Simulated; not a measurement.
What a change of settings does to a run on TiB

The cell is a database entry far from equilibrium at this level of theory, probably a faulty or high-pressure entry; it serves as a test geometry alone. It is an old determination, and later ones may differ. The listed cell was then made from it by scaling, straining or moving an atom.

First run: DFT, PBE, PAW with the program's default frozen-core files, scalar-relativistic.

Command: `dft run input.yaml --threads 1 --pin off --max-ram 2048MiB --backend cpu --events-out ev --progress --plain --runs-dir out` The run took 5.1 s on 1 thread of Arm Neoverse V2 (shared host), peak memory 0.38 GiB.

```yaml
crystal:
  lattice:
    - [0.0, 2.05898, 2.101]
    - [2.05898, 0.0, 2.101]
    - [2.05898, 2.05898, 0.0]
  atoms:
    - { symbol: Ti, position: [0.75, 0.75, 0.75] }
    - { symbol: B, position: [0.0, 0.0, 0.0] }
kpoints:
  mp_grid: { grid: [13, 13, 13] }
scf:
  occupations: { method: fermi_dirac, width: 0.05 }
hamiltonian:
  xc: pbe
  pseudopotentials: { kind: paw }
output:
  forces: true
  stress: true
  eigenvalues: true
  efg: { contact_densities: true }
```

Result: converged; pressure 138.5 GPa; 6 SCF iterations.

Spin polarisation is left out, and whether a magnetic state lies lower isn't shown here.

The input is then changed:

```diff
@@ -8,9 +8,9 @@
     - { symbol: B, position: [0.0, 0.0, 0.0] }
 kpoints:
-  mp_grid: { grid: [13, 13, 13] }
+  mp_grid: { grid: [9, 9, 9] }
 scf:
   occupations: { method: fermi_dirac, width: 0.05 }
 hamiltonian:
-  xc: pbe
+  xc: rpbe
   pseudopotentials: { kind: paw }
 output:
```

(1) What does the second run give?

Answers

(1) It converged; pressure 143.6 GPa; 6 SCF iterations.
